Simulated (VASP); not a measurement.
# TiH2 (I4/mmm) in VASP: further runs, part 6 of 7

VASP 6.6.1. The steps go on from the part before.

### 88 Equation of state, PBE, 7.47 Å³/atom

INCAR reads:

```
SYSTEM = TiH2
PREC = Accurate
ENCUT = 350
EDIFF = 1E-6
ISMEAR = -1
SIGMA = 0.15
LREAL = .FALSE.
LASPH = .TRUE.
NELM = 100
ALGO = Normal
ISIF = 2
LWAVE = .FALSE.
LCHARG = .FALSE.
GGA = PE
ADDGRID = .FALSE.
```

KPOINTS reads:

```
regular mesh
0
G
  13 13 13
  0 0 0
```

POSCAR reads:

```
TiH2
1.0
   -1.6123079588      1.6123079588      2.1546251362
    1.6123079588     -1.6123079588      2.1546251362
    1.6123079588      1.6123079588     -2.1546251362
Ti H
1 2
Direct
    0.0000000000      0.0000000000      0.0000000000
    0.2500000000      0.7500000000      0.5000000000
    0.7500000000      0.2500000000      0.5000000000
```

Started as:

```sh
$ cat potpaw_PBE.64/Ti_sv/POTCAR potpaw_PBE.64/H/POTCAR > POTCAR
$ mpirun -np 1 vasp_std > vasp.out
```

Wall time 21 s (1 thread of AMD EPYC 7R13 (Zen 3), shared host); peak memory 0.11 GiB.

These settings aren't checked as converged: the numbers below hold their error.

What came out:

* Free energy: -16.0925 eV
* Pressure: -6.0 GPa
* Band gap on the k mesh: none (metal or under the smearing width)

### 89 Equation of state, PBE, 7.03 Å³/atom

Changes to INCAR since step 88:

```diff
@@ -2,3 +2,3 @@
 PREC = Accurate
-ENCUT = 350
+ENCUT = 400
 EDIFF = 1E-6
```

KPOINTS is that of step 88.

POSCAR reads:

```
TiH2
1.0
   -1.5803726348      1.5803726348      2.1119480214
    1.5803726348     -1.5803726348      2.1119480214
    1.5803726348      1.5803726348     -2.1119480214
Ti H
1 2
Direct
    0.0000000000      0.0000000000      0.0000000000
    0.2500000000      0.7500000000      0.5000000000
    0.7500000000      0.2500000000      0.5000000000
```

Started as:

```sh
$ cat potpaw_PBE.64/Ti_sv/POTCAR potpaw_PBE.64/H/POTCAR > POTCAR
$ mpirun -np 1 vasp_std > vasp.out
```

It took 21 s on 1 thread of AMD EPYC 7R13 (Zen 3), shared host; peak memory 0.12 GiB.

The run converged, but some of its settings lie outside the range that counts as converged, so its numbers aren't taken as properties of the crystal.

What came out:

```
Free energy            : -16.1068 eV
Pressure               : 2.7 GPa
Band gap on the k mesh : none (metal or under the smearing width)
```

### 90 Equation of state, PBE, 7.47 Å³/atom

INCAR is that of step 89.

KPOINTS is that of step 89.

POSCAR reads:

```
TiH2
1.0
   -1.6123079588      1.6123079588      2.1546251362
    1.6123079588     -1.6123079588      2.1546251362
    1.6123079588      1.6123079588     -2.1546251362
Ti H
1 2
Direct
    0.0000000000      0.0000000000      0.0000000000
    0.2500000000      0.7500000000      0.5000000000
    0.7500000000      0.2500000000      0.5000000000
```

Potentials or basis: VASP PAW PBE potentials, release 64 (Ti_sv, H).

Started as:

```sh
$ cat potpaw_PBE.64/Ti_sv/POTCAR potpaw_PBE.64/H/POTCAR > POTCAR
$ mpirun -np 1 vasp_std > vasp.out
```

Run time: 21 s. Hardware: 1 thread of AMD EPYC 7R13 (Zen 3), shared host; peak memory 0.12 GiB.

The run converged, but some of its settings lie outside the range that counts as converged, so its numbers aren't taken as properties of the crystal.

Results:

```yaml
Free_energy: -16.1066 eV
Pressure: -5.4 GPa
Band_gap_on_the_k_mesh: none (metal or under the smearing width)
```

### 91 Equation of state, PBE, 7.03 Å³/atom

Changes to INCAR since step 90:

```diff
@@ -5,3 +5,3 @@
 ISMEAR = -1
-SIGMA = 0.15
+SIGMA = 0.4
 LREAL = .FALSE.
```

KPOINTS is that of step 90.

POSCAR reads:

```
TiH2
1.0
   -1.5803726348      1.5803726348      2.1119480214
    1.5803726348     -1.5803726348      2.1119480214
    1.5803726348      1.5803726348     -2.1119480214
Ti H
1 2
Direct
    0.0000000000      0.0000000000      0.0000000000
    0.2500000000      0.7500000000      0.5000000000
    0.7500000000      0.2500000000      0.5000000000
```

Started as:

```sh
$ cat potpaw_PBE.64/Ti_sv/POTCAR potpaw_PBE.64/H/POTCAR > POTCAR
$ mpirun -np 1 vasp_std > vasp.out
```

Wall time 23 s (1 thread of AMD EPYC 7R13 (Zen 3), shared host); peak memory 0.12 GiB.

The run converged, but some of its settings lie outside the range that counts as converged, so its numbers aren't taken as properties of the crystal.

What came out:

```yaml
Free_energy: -16.3810 eV
Pressure: 5.3 GPa
Band_gap_on_the_k_mesh: none (metal or under the smearing width)
```

### 92 Equation of state, PBE, 7.47 Å³/atom

INCAR is that of step 91.

KPOINTS is that of step 91.

POSCAR reads:

```
TiH2
1.0
   -1.6123079588      1.6123079588      2.1546251362
    1.6123079588     -1.6123079588      2.1546251362
    1.6123079588      1.6123079588     -2.1546251362
Ti H
1 2
Direct
    0.0000000000      0.0000000000      0.0000000000
    0.2500000000      0.7500000000      0.5000000000
    0.7500000000      0.2500000000      0.5000000000
```

Started as:

```sh
$ cat potpaw_PBE.64/Ti_sv/POTCAR potpaw_PBE.64/H/POTCAR > POTCAR
$ mpirun -np 1 vasp_std > vasp.out
```

Wall time 23 s (1 thread of AMD EPYC 7R13 (Zen 3), shared host); peak memory 0.12 GiB.

The run converged, but some of its settings lie outside the range that counts as converged, so its numbers aren't taken as properties of the crystal.

What came out:

| Quantity | Value |
| --- | --- |
| Free energy | -16.4024 eV |
| Pressure | -2.7 GPa |
| Band gap on the k mesh | none (metal or under the smearing width) |

### 93 Equation of state, PBE, 7.03 Å³/atom

Changes to INCAR since step 92:

```diff
@@ -5,3 +5,3 @@
 ISMEAR = -1
-SIGMA = 0.4
+SIGMA = 0.2
 LREAL = .FALSE.
```

KPOINTS is that of step 92.

POSCAR reads:

```
TiH2
1.0
   -1.5803726348      1.5803726348      2.1119480214
    1.5803726348     -1.5803726348      2.1119480214
    1.5803726348      1.5803726348     -2.1119480214
Ti H
1 2
Direct
    0.0000000000      0.0000000000      0.0000000000
    0.2500000000      0.7500000000      0.5000000000
    0.7500000000      0.2500000000      0.5000000000
```

Potentials or basis: VASP PAW PBE potentials, release 64 (Ti_sv, H).

Started as:

```sh
$ cat potpaw_PBE.64/Ti_sv/POTCAR potpaw_PBE.64/H/POTCAR > POTCAR
$ mpirun -np 1 vasp_std > vasp.out
```

Run time: 21 s. Hardware: 1 thread of AMD EPYC 7R13 (Zen 3), shared host; peak memory 0.12 GiB.

These settings aren't checked as converged: the numbers below hold their error.

What came out:

* Free energy: -16.1433 eV
* Pressure: 3.0 GPa
* Band gap on the k mesh: none (metal or under the smearing width)

### 94 Equation of state, PBE, 7.47 Å³/atom

INCAR is that of step 93.

KPOINTS is that of step 93.

POSCAR reads:

```
TiH2
1.0
   -1.6123079588      1.6123079588      2.1546251362
    1.6123079588     -1.6123079588      2.1546251362
    1.6123079588      1.6123079588     -2.1546251362
Ti H
1 2
Direct
    0.0000000000      0.0000000000      0.0000000000
    0.2500000000      0.7500000000      0.5000000000
    0.7500000000      0.2500000000      0.5000000000
```

Started as:

```sh
$ cat potpaw_PBE.64/Ti_sv/POTCAR potpaw_PBE.64/H/POTCAR > POTCAR
$ mpirun -np 1 vasp_std > vasp.out
```

Wall time 21 s (1 thread of AMD EPYC 7R13 (Zen 3), shared host); peak memory 0.12 GiB.

These settings aren't checked as converged: the numbers below hold their error.

Results:

- Free energy: -16.1458 eV
- Pressure: -5.1 GPa
- Band gap on the k mesh: none (metal or under the smearing width)

### 95 Equation of state, PBE, 7.03 Å³/atom

Changes to INCAR since step 94:

```diff
@@ -5,3 +5,3 @@
 ISMEAR = -1
-SIGMA = 0.2
+SIGMA = 0.1
 LREAL = .FALSE.
```

KPOINTS is that of step 94.

POSCAR reads:

```
TiH2
1.0
   -1.5803726348      1.5803726348      2.1119480214
    1.5803726348     -1.5803726348      2.1119480214
    1.5803726348      1.5803726348     -2.1119480214
Ti H
1 2
Direct
    0.0000000000      0.0000000000      0.0000000000
    0.2500000000      0.7500000000      0.5000000000
    0.7500000000      0.2500000000      0.5000000000
```

Started as:

```sh
$ cat potpaw_PBE.64/Ti_sv/POTCAR potpaw_PBE.64/H/POTCAR > POTCAR
$ mpirun -np 1 vasp_std > vasp.out
```

Run time: 21 s. Hardware: 1 thread of AMD EPYC 7R13 (Zen 3), shared host; peak memory 0.12 GiB.

The run converged, but some of its settings lie outside the range that counts as converged, so its numbers aren't taken as properties of the crystal.

Results:

```yaml
Free_energy: -16.0798 eV
Pressure: 2.4 GPa
Band_gap_on_the_k_mesh: none (metal or under the smearing width)
```

### 96 Equation of state, PBE, 7.47 Å³/atom

INCAR is that of step 95.

KPOINTS is that of step 95.

POSCAR reads:

```
TiH2
1.0
   -1.6123079588      1.6123079588      2.1546251362
    1.6123079588     -1.6123079588      2.1546251362
    1.6123079588      1.6123079588     -2.1546251362
Ti H
1 2
Direct
    0.0000000000      0.0000000000      0.0000000000
    0.2500000000      0.7500000000      0.5000000000
    0.7500000000      0.2500000000      0.5000000000
```

Potentials or basis: VASP PAW PBE potentials, release 64 (Ti_sv, H).

Started as:

```sh
$ cat potpaw_PBE.64/Ti_sv/POTCAR potpaw_PBE.64/H/POTCAR > POTCAR
$ mpirun -np 1 vasp_std > vasp.out
```

It took 21 s on 1 thread of AMD EPYC 7R13 (Zen 3), shared host; peak memory 0.12 GiB.

The run converged, but some of its settings lie outside the range that counts as converged, so its numbers aren't taken as properties of the crystal.

Results:

| Item | Value |
| --- | --- |
| Free energy | -16.0775 eV |
| Pressure | -5.7 GPa |
| Band gap on the k mesh | none (metal or under the smearing width) |

### 97 Equation of state, PBE, 7.03 Å³/atom

Changes to INCAR since step 96:

```diff
@@ -5,3 +5,3 @@
 ISMEAR = -1
-SIGMA = 0.1
+SIGMA = 0.05
 LREAL = .FALSE.
```

KPOINTS is that of step 96.

POSCAR reads:

```
TiH2
1.0
   -1.5803726348      1.5803726348      2.1119480214
    1.5803726348     -1.5803726348      2.1119480214
    1.5803726348      1.5803726348     -2.1119480214
Ti H
1 2
Direct
    0.0000000000      0.0000000000      0.0000000000
    0.2500000000      0.7500000000      0.5000000000
    0.7500000000      0.2500000000      0.5000000000
```

Started as:

```sh
$ cat potpaw_PBE.64/Ti_sv/POTCAR potpaw_PBE.64/H/POTCAR > POTCAR
$ mpirun -np 1 vasp_std > vasp.out
```

It took 22 s on 1 thread of AMD EPYC 7R13 (Zen 3), shared host; peak memory 0.12 GiB.

These settings aren't checked as converged: the numbers below hold their error.

Results:

```yaml
Free_energy: -16.0631 eV
Pressure: 2.2 GPa
Band_gap_on_the_k_mesh: none (metal or under the smearing width)
```

### 98 Equation of state, PBE, 7.47 Å³/atom

INCAR is that of step 97.

KPOINTS is that of step 97.

POSCAR reads:

```
TiH2
1.0
   -1.6123079588      1.6123079588      2.1546251362
    1.6123079588     -1.6123079588      2.1546251362
    1.6123079588      1.6123079588     -2.1546251362
Ti H
1 2
Direct
    0.0000000000      0.0000000000      0.0000000000
    0.2500000000      0.7500000000      0.5000000000
    0.7500000000      0.2500000000      0.5000000000
```

Started as:

```sh
$ cat potpaw_PBE.64/Ti_sv/POTCAR potpaw_PBE.64/H/POTCAR > POTCAR
$ mpirun -np 1 vasp_std > vasp.out
```

Run time: 21 s. Hardware: 1 thread of AMD EPYC 7R13 (Zen 3), shared host; peak memory 0.12 GiB.

These settings aren't checked as converged: the numbers below hold their error.

Results:

```yaml
Free_energy: -16.0594 eV
Pressure: -5.9 GPa
Band_gap_on_the_k_mesh: none (metal or under the smearing width)
```

### 99 Equation of state, PBE, 7.03 Å³/atom

Changes to INCAR since step 98:

```diff
@@ -5,3 +5,3 @@
 ISMEAR = -1
-SIGMA = 0.05
+SIGMA = 0.02
 LREAL = .FALSE.
```

KPOINTS is that of step 98.

POSCAR reads:

```
TiH2
1.0
   -1.5803726348      1.5803726348      2.1119480214
    1.5803726348     -1.5803726348      2.1119480214
    1.5803726348      1.5803726348     -2.1119480214
Ti H
1 2
Direct
    0.0000000000      0.0000000000      0.0000000000
    0.2500000000      0.7500000000      0.5000000000
    0.7500000000      0.2500000000      0.5000000000
```

Potentials or basis: VASP PAW PBE potentials, release 64 (Ti_sv, H).

Started as:

```sh
$ cat potpaw_PBE.64/Ti_sv/POTCAR potpaw_PBE.64/H/POTCAR > POTCAR
$ mpirun -np 1 vasp_std > vasp.out
```

Run time: 21 s. Hardware: 1 thread of AMD EPYC 7R13 (Zen 3), shared host; peak memory 0.12 GiB.

These settings aren't checked as converged: the numbers below hold their error.

What came out:

| Property | Result |
| --- | --- |
| Free energy | -16.0587 eV |
| Pressure | 2.2 GPa |
| Band gap on the k mesh | none (metal or under the smearing width) |

### 100 Equation of state, PBE, 7.47 Å³/atom

INCAR is that of step 99.

KPOINTS is that of step 99.

POSCAR reads:

```
TiH2
1.0
   -1.6123079588      1.6123079588      2.1546251362
    1.6123079588     -1.6123079588      2.1546251362
    1.6123079588      1.6123079588     -2.1546251362
Ti H
1 2
Direct
    0.0000000000      0.0000000000      0.0000000000
    0.2500000000      0.7500000000      0.5000000000
    0.7500000000      0.2500000000      0.5000000000
```

Started as:

```sh
$ cat potpaw_PBE.64/Ti_sv/POTCAR potpaw_PBE.64/H/POTCAR > POTCAR
$ mpirun -np 1 vasp_std > vasp.out
```

Wall time 21 s (1 thread of AMD EPYC 7R13 (Zen 3), shared host); peak memory 0.12 GiB.

The run converged, but some of its settings lie outside the range that counts as converged, so its numbers aren't taken as properties of the crystal.

What came out:

```yaml
Free_energy: -16.0547 eV
Pressure: -5.9 GPa
Band_gap_on_the_k_mesh: none (metal or under the smearing width)
```

### 101 Equation of state, PBE, 7.03 Å³/atom

Changes to INCAR since step 100:

```diff
@@ -4,4 +4,4 @@
 EDIFF = 1E-6
-ISMEAR = -1
-SIGMA = 0.02
+ISMEAR = -5
+SIGMA = 0.15
 LREAL = .FALSE.
```

KPOINTS is that of step 100.

POSCAR reads:

```
TiH2
1.0
   -1.5803726348      1.5803726348      2.1119480214
    1.5803726348     -1.5803726348      2.1119480214
    1.5803726348      1.5803726348     -2.1119480214
Ti H
1 2
Direct
    0.0000000000      0.0000000000      0.0000000000
    0.2500000000      0.7500000000      0.5000000000
    0.7500000000      0.2500000000      0.5000000000
```

Started as:

```sh
$ cat potpaw_PBE.64/Ti_sv/POTCAR potpaw_PBE.64/H/POTCAR > POTCAR
$ mpirun -np 1 vasp_std > vasp.out
```

It took 24 s on 1 thread of AMD EPYC 7R13 (Zen 3), shared host; peak memory 0.12 GiB.

The run converged, but some of its settings lie outside the range that counts as converged, so its numbers aren't taken as properties of the crystal.

Results:

| Property | Result |
| --- | --- |
| Free energy | -16.0573 eV |
| Pressure | 2.2 GPa |
| Band gap on the k mesh | none (metal or under the smearing width) |

Caveat: tetrahedron occupations give inexact forces and stress in metals.

### 102 Equation of state, PBE, 7.47 Å³/atom

INCAR is that of step 101.

KPOINTS is that of step 101.

POSCAR reads:

```
TiH2
1.0
   -1.6123079588      1.6123079588      2.1546251362
    1.6123079588     -1.6123079588      2.1546251362
    1.6123079588      1.6123079588     -2.1546251362
Ti H
1 2
Direct
    0.0000000000      0.0000000000      0.0000000000
    0.2500000000      0.7500000000      0.5000000000
    0.7500000000      0.2500000000      0.5000000000
```

Potentials or basis: VASP PAW PBE potentials, release 64 (Ti_sv, H).

Started as:

```sh
$ cat potpaw_PBE.64/Ti_sv/POTCAR potpaw_PBE.64/H/POTCAR > POTCAR
$ mpirun -np 1 vasp_std > vasp.out
```

Run time: 23 s. Hardware: 1 thread of AMD EPYC 7R13 (Zen 3), shared host; peak memory 0.13 GiB.

The run converged, but some of its settings lie outside the range that counts as converged, so its numbers aren't taken as properties of the crystal.

What came out:

* Free energy: -16.0533 eV
* Pressure: -5.9 GPa
* Band gap on the k mesh: none (metal or under the smearing width)

Caveat: tetrahedron occupations give inexact forces and stress in metals.

### 103 Equation of state, PBE, 7.03 Å³/atom

Changes to INCAR since step 102:

```diff
@@ -4,3 +4,3 @@
 EDIFF = 1E-6
-ISMEAR = -5
+ISMEAR = 0
 SIGMA = 0.15
```

KPOINTS is that of step 102.

POSCAR reads:

```
TiH2
1.0
   -1.5803726348      1.5803726348      2.1119480214
    1.5803726348     -1.5803726348      2.1119480214
    1.5803726348      1.5803726348     -2.1119480214
Ti H
1 2
Direct
    0.0000000000      0.0000000000      0.0000000000
    0.2500000000      0.7500000000      0.5000000000
    0.7500000000      0.2500000000      0.5000000000
```

Started as:

```sh
$ cat potpaw_PBE.64/Ti_sv/POTCAR potpaw_PBE.64/H/POTCAR > POTCAR
$ mpirun -np 1 vasp_std > vasp.out
```

It took 22 s on 1 thread of AMD EPYC 7R13 (Zen 3), shared host; peak memory 0.12 GiB.

These settings aren't checked as converged: the numbers below hold their error.

What came out:

```yaml
Free_energy: -16.0651 eV
Pressure: 2.3 GPa
Band_gap_on_the_k_mesh: none (metal or under the smearing width)
```

### 104 Equation of state, PBE, 7.47 Å³/atom

INCAR is that of step 103.

KPOINTS is that of step 103.

POSCAR reads:

```
TiH2
1.0
   -1.6123079588      1.6123079588      2.1546251362
    1.6123079588     -1.6123079588      2.1546251362
    1.6123079588      1.6123079588     -2.1546251362
Ti H
1 2
Direct
    0.0000000000      0.0000000000      0.0000000000
    0.2500000000      0.7500000000      0.5000000000
    0.7500000000      0.2500000000      0.5000000000
```

Started as:

```sh
$ cat potpaw_PBE.64/Ti_sv/POTCAR potpaw_PBE.64/H/POTCAR > POTCAR
$ mpirun -np 1 vasp_std > vasp.out
```

Wall time 21 s (1 thread of AMD EPYC 7R13 (Zen 3), shared host); peak memory 0.12 GiB.

These settings aren't checked as converged: the numbers below hold their error.

Results:

```
Free energy            : -16.0616 eV
Pressure               : -5.8 GPa
Band gap on the k mesh : none (metal or under the smearing width)
```

### 105 Equation of state, PBE, 7.03 Å³/atom

Changes to INCAR since step 104:

```diff
@@ -4,3 +4,3 @@
 EDIFF = 1E-6
-ISMEAR = 0
+ISMEAR = 1
 SIGMA = 0.15
```

KPOINTS is that of step 104.

POSCAR reads:

```
TiH2
1.0
   -1.5803726348      1.5803726348      2.1119480214
    1.5803726348     -1.5803726348      2.1119480214
    1.5803726348      1.5803726348     -2.1119480214
Ti H
1 2
Direct
    0.0000000000      0.0000000000      0.0000000000
    0.2500000000      0.7500000000      0.5000000000
    0.7500000000      0.2500000000      0.5000000000
```

Potentials or basis: VASP PAW PBE potentials, release 64 (Ti_sv, H).

Started as:

```sh
$ cat potpaw_PBE.64/Ti_sv/POTCAR potpaw_PBE.64/H/POTCAR > POTCAR
$ mpirun -np 1 vasp_std > vasp.out
```

Wall time 21 s (1 thread of AMD EPYC 7R13 (Zen 3), shared host); peak memory 0.12 GiB.

The run converged, but some of its settings lie outside the range that counts as converged, so its numbers aren't taken as properties of the crystal.

Results:

- Free energy: -16.0573 eV
- Pressure: 2.2 GPa
- Band gap on the k mesh: none (metal or under the smearing width)

### 106 Equation of state, PBE, 7.47 Å³/atom

INCAR is that of step 105.

KPOINTS is that of step 105.

POSCAR reads:

```
TiH2
1.0
   -1.6123079588      1.6123079588      2.1546251362
    1.6123079588     -1.6123079588      2.1546251362
    1.6123079588      1.6123079588     -2.1546251362
Ti H
1 2
Direct
    0.0000000000      0.0000000000      0.0000000000
    0.2500000000      0.7500000000      0.5000000000
    0.7500000000      0.2500000000      0.5000000000
```

Started as:

```sh
$ cat potpaw_PBE.64/Ti_sv/POTCAR potpaw_PBE.64/H/POTCAR > POTCAR
$ mpirun -np 1 vasp_std > vasp.out
```

Run time: 21 s. Hardware: 1 thread of AMD EPYC 7R13 (Zen 3), shared host; peak memory 0.12 GiB.

These settings aren't checked as converged: the numbers below hold their error.

What came out:

| Property | Result |
| --- | --- |
| Free energy | -16.0532 eV |
| Pressure | -5.9 GPa |
| Band gap on the k mesh | none (metal or under the smearing width) |

### 107 Equation of state, PBE, 7.03 Å³/atom

Changes to INCAR since step 106:

```diff
@@ -2,5 +2,5 @@
 PREC = Accurate
-ENCUT = 400
+ENCUT = 500
 EDIFF = 1E-6
-ISMEAR = 1
+ISMEAR = -1
 SIGMA = 0.15
```

KPOINTS is that of step 106.

POSCAR reads:

```
TiH2
1.0
   -1.5803726348      1.5803726348      2.1119480214
    1.5803726348     -1.5803726348      2.1119480214
    1.5803726348      1.5803726348     -2.1119480214
Ti H
1 2
Direct
    0.0000000000      0.0000000000      0.0000000000
    0.2500000000      0.7500000000      0.5000000000
    0.7500000000      0.2500000000      0.5000000000
```

Started as:

```sh
$ cat potpaw_PBE.64/Ti_sv/POTCAR potpaw_PBE.64/H/POTCAR > POTCAR
$ mpirun -np 1 vasp_std > vasp.out
```

Wall time 34 s (1 thread of AMD EPYC 7R13 (Zen 3), shared host); peak memory 0.14 GiB.

These settings aren't checked as converged: the numbers below hold their error.

What came out:

```yaml
Free_energy: -16.1216 eV
Pressure: 3.7 GPa
Band_gap_on_the_k_mesh: none (metal or under the smearing width)
```

(Continued in part 7 of 7.)
